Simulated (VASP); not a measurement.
The system is TiPd3.

```
CELL_PARAMETERS angstrom
3.82000 0.00000 0.00000
0.00000 3.82000 0.00000
0.00000 0.00000 3.82000
ATOMIC_POSITIONS crystal
Pd 0.50000 0.50000 0.00000
Pd 0.50000 0.00000 0.50000
Pd 0.00000 0.50000 0.50000
Ti 0.00000 0.00000 0.00000
```

```yaml
Program: VASP 6.6.1
Task: single point
Functional: PBEsol
Potentials_or_basis: VASP PAW PBE potentials, release 64 (Pd, Ti_sv)
Cutoff: 520 eV
k_mesh: 7 × 7 × 7
Occupations: fermi-dirac, width 0.05 eV
Spin: no spin polarisation
```

On this cell: pressure 8.2 GPa; largest force zero by symmetry; band gap on the k mesh none (metal or under the smearing width).

The same run follows on a disturbed copy (atoms moved at random, drawn with an rms of 0.05 Å):

```xyz
4
Lattice="3.8200 0.0000 0.0000 0.0000 3.8200 0.0000 0.0000 0.0000 3.8200" Properties=species:S:1:pos:R:3 pbc="T T T"
Pd    1.9217    1.8512   -0.0262
Pd    1.9217    0.0182    1.9358
Pd   -0.0093    1.9020    1.9421
Ti   -0.0214   -0.0133    0.0605
```

Question: What changes?

Answer: The energy (extrapolated to zero smearing) moves by +14.2 meV/atom; pressure 8.8 GPa; largest force 1.070 eV/Å; band gap on the k mesh none (metal or under the smearing width).

Forces on the atoms (eV/Å):
```
Pd  -0.221  0.651  0.819
Pd  -0.218 -0.737 -0.293
Pd   0.285  0.160 -0.341
Ti   0.153 -0.075 -0.185
```

Stress tensor (GPa, compression positive):
```
 8.57  0.02 -0.22
 0.02  8.78  0.47
-0.22  0.47  9.04
```

Caveats: the PAW data sets were made with another functional, which shifts forces and pressure a little.

Run times: of two timed runs behind this (PBEsol single point; inputs of 4 atoms), the shorter needed 28 s of wall time and the longer 3.5 min, on one MPI rank of Intel Xeon Platinum 8259CL (Skylake/Cascade Lake). Launch command: `mpirun -np 1 vasp_std > vasp.out`. The hosts were shared with other jobs, which can slow a run.
